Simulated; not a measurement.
**LiTiS₂ as an electrode: from total energies to capacity**

All numbers below come from an electronic-structure code, DFT PBE+D3(BJ), scalar-relativistic, plane waves, PAW.

Plane waves to 420 eV, a k mesh through Γ of 12×12×6 on the computed 3-atom cell and Gaussian smearing (0.10 eV); no spin polarisation for the host; each changed cell takes a mesh and smearing chosen by its own gap and starts from the host's moments or customary ones, or runs without spin. Cells and atoms are relaxed to the nearest stationary point that keeps the symmetry of their start (forces under 0.02 to 0.04 eV/Å, stress under 0.1 to 0.2 GPa); energies are at zero smearing, without zero-point or thermal terms.

Relaxed TiS2, the empty host:

```
Ti S
1.0
     3.35895    0.00000    0.00000
    -1.67947    2.90893    0.00000
     0.00000    0.00000    5.52368
Ti S
1 2
Cartesian
  0.0000 0.0000 0.0000
  0.0000 1.9393 1.4293
  1.6795 0.9696 4.0943
```

With Li put in and relaxed:

```
Ti S Li
1.0
     3.37510    0.00000    0.00000
    -1.68755    2.92292    0.00000
     0.00000    0.00000    6.06201
Ti S Li
1 2 1
Cartesian
  0.0000 0.0000 0.0000
  0.0000 1.9486 1.4760
  1.6876 0.9743 4.5860
  0.0000 0.0000 3.0310
```

The cell LiTiS2 (59.8 Å³, 118.9 g/mol) and the cell TiS2 (54.0 Å³) differ by 1 Li. Moving that ion from the filled cell into Li metal costs E(emptied) + 1 E(Li) − E(filled) = 2.163 eV.

Task: Work out the mean voltage, the capacity and the energy density of the active material.

Result: Each Li carries 1 electron, so V = 2.163 eV / (1 × 1 e) = 2.16 V against Li/Li⁺; entropy and pV terms between solids usually shift this by less than 0.1 V. With F/3.6 = 26,801 mAh/mol the capacity per mass of the filled compound is 26,801 × 1 / 118.9 = 225 mAh/g, and per volume 26,801 × 1 / (0.6022 × 59.80) = 744 mAh/cm³. Times the voltage: 487 Wh/kg and 1610 Wh/L against Li metal; that mass already holds the cycled Li, while the volume of the plated metal, any excess of it and all inactive parts aren't counted. The cell shrinks by 9.8 % on emptying. These are ideal figures for a topotactic reaction: kinetics, other orderings and break-up into other phases aren't tested.

Spin polarisation was left out, and a magnetic state may lie lower.

Cost: 3 runs of about 1.4 core-minutes in all, on Intel Xeon 6975P-C (Granite Rapids) (shared hosts).